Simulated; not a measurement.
# AlAs with Zr replacing Al: Gradients around a point defect

Defect: Zr replacing Al, cell charge +1, 54 atoms; a supercell of AlAs (zinc blende type, F-43m) built from a structure deposited in the COD, with all atoms left at the host's positions.

```cif
data_ZrAl26As27
_symmetry_space_group_name_H-M 'F-43m'
_symmetry_Int_Tables_number 216
_cell_length_a 16.9824
_cell_length_b 16.9824
_cell_length_c 16.9824
_cell_angle_alpha 90.000
_cell_angle_beta 90.000
_cell_angle_gamma 90.000
loop_
_atom_site_label
_atom_site_type_symbol
_atom_site_symmetry_multiplicity
_atom_site_Wyckoff_symbol
_atom_site_fract_x
_atom_site_fract_y
_atom_site_fract_z
Zr Zr 4 a 0.0000 0.0000 0.0000
Al2 Al 48 h 0.1667 0.0000 0.1667
Al5 Al 16 e 0.3333 0.8333 0.1667
Al9 Al 16 e 0.6667 0.6667 0.3333
Al15 Al 24 f 0.5000 0.6667 0.5000
As28 As 16 e 0.0833 0.9167 0.0833
As29 As 24 g 0.2500 0.9167 0.2500
As33 As 48 h 0.5833 0.7500 0.4167
As41 As 16 e 0.4167 0.5833 0.4167
As54 As 4 c 0.7500 0.2500 0.7500
```

One atom of each set is listed; the run and its k-mesh use a cell of 54 atoms with edges of 12.01, 12.01, 12.01 Å.

Method: Kohn–Sham DFT, PBE, plane waves and PAW, scalar-relativistic, 420 eV cutoff, Γ-centred 2×2×2 k-points, Fermi–Dirac smearing 0.01 eV, cell charge +1.

V_zz is the principal component of the electric field gradient with the largest magnitude, η = (V_xx − V_yy)/V_zz and C_Q = eQV_zz/h.

Moments used: Q(91Zr) = -176.0 mb; Q(75As) = 311.0 mb; Q(27Al) = 146.6 mb.

Task: What gradients do the nuclei at and around the defect feel?

Result: The run is not spin-polarised.

```json
{"site": "Zr", "atoms alike": "1", "distance (Å)": "0.00", "to the next image (Å)": "12.01", "V_zz (10²¹ V/m²)": "0.00", "η": "–", "C_Q (MHz)": "0"}
{"site": "As28", "atoms alike": "4", "distance (Å)": "2.45", "to the next image (Å)": "10.11", "V_zz (10²¹ V/m²)": "-10.21", "η": "0.00", "C_Q (MHz)": "-76.8"}
{"site": "Al2", "atoms alike": "12", "distance (Å)": "4.00", "to the next image (Å)": "8.01", "V_zz (10²¹ V/m²)": "0.77", "η": "0.07", "C_Q (MHz)": "2.75"}
{"site": "As33", "atoms alike": "12", "distance (Å)": "4.69", "to the next image (Å)": "8.37", "V_zz (10²¹ V/m²)": "-0.99", "η": "0.02", "C_Q (MHz)": "-7.45"}
{"site": "Al15", "atoms alike": "6", "distance (Å)": "5.66", "to the next image (Å)": "8.95", "V_zz (10²¹ V/m²)": "-0.070", "η": "0.90", "C_Q (MHz)": "-0.249"}
{"site": "As29", "atoms alike": "6", "distance (Å)": "6.17", "to the next image (Å)": "6.17", "V_zz (10²¹ V/m²)": "2.21", "η": "0.32", "C_Q (MHz)": "16.6"}
{"site": "Al5", "atoms alike": "4", "distance (Å)": "6.93", "to the next image (Å)": "6.93", "V_zz (10²¹ V/m²)": "-0.094", "η": "0.00", "C_Q (MHz)": "-0.333"}
{"site": "As54", "atoms alike": "1", "distance (Å)": "7.35", "to the next image (Å)": "7.35", "V_zz (10²¹ V/m²)": "0.00", "η": "–", "C_Q (MHz)": "0"}
```

The nearest sites are listed, then the nearest (where missing) and the farthest of each element: 8 of 10 sites, with |V_zz| up to 0.11 on the others.

In the pure host every site is cubic and has no gradient, so all of these come from the defect and its images.

The impurity has 4 As at 2.45 Å.

The defect repeats with the cell of 54 atoms, so it feels its images. As29, Al5 and As54 lie about as near to a second image as to the first, so V_zz and η there (zeros too) aren't those beside a lone defect. A uniform background compensates the cell's charge. Without spin–orbit coupling (the program notes it for Zr) the gradients can shift by some per cent, and by up to a factor of two as the program warns. The neighbours have not yet relaxed around the defect (largest force 1.7 eV/Å), and relaxing can change the values around it severalfold. Where η is near 1 the sign of V_zz means little.

A run of the calculation behind this (54 atoms in its input) took 54 s of wall time on 4 threads of Arm Neoverse V1, with a peak memory of 5 GiB. Launch command: `dft run input.yaml --threads 4 --pin off --max-ram 8192MiB --backend cpu --events-out ev --progress --plain --runs-dir out`. The machine was shared, so the time is rough. The program was a development build.
